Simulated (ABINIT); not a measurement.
AlAs: single point with PBE

Crystal: AlAs.

```
As Al
1.0
     0.00000    2.81014    2.81014
     2.81014    0.00000    2.81014
     2.81014    2.81014    0.00000
As Al
1 1
Direct
  0.75000 0.75000 0.75000
  0.00000 0.00000 0.00000
```

- Program: ABINIT 10.8.3 (patched build)
- Task: single point
- Functional: PBE
- Potentials or basis: PseudoDojo NC SR PBE v0.4.1 standard
- Cutoff: 1034 eV
- k mesh: 6 × 6 × 6
- Occupations: fermi-dirac, width 0.05 eV
- Spin: no spin polarisation

```yaml
Band_gap_on_the_k_mesh: 1.40 eV, indirect (least direct gap 2.22 eV)
Valence_electrons_inside_the_program's_atomic_spheres: As 12.45; Al 0.90
```

Levels at points of the mesh, in eV from the valence-band top:
```
           k point  band 7  band 8  band 9  band 10  band 11  band 12
(0.00, 0.00, 0.00)    0.00    0.00    0.00     2.22     4.33     4.33
(0.50, 0.00, 0.00)   -5.66   -0.84   -0.84     2.22     4.70     4.70
(0.50, 0.50, 0.00)   -5.50   -2.22   -2.22     1.40     2.30    10.49
```

It took 24 s on 1 thread of Intel(R) Xeon(R) Platinum 8488C (Sapphire Rapids), on a shared host, peak memory 0.09 GiB.

 A k mesh can miss the band edges.
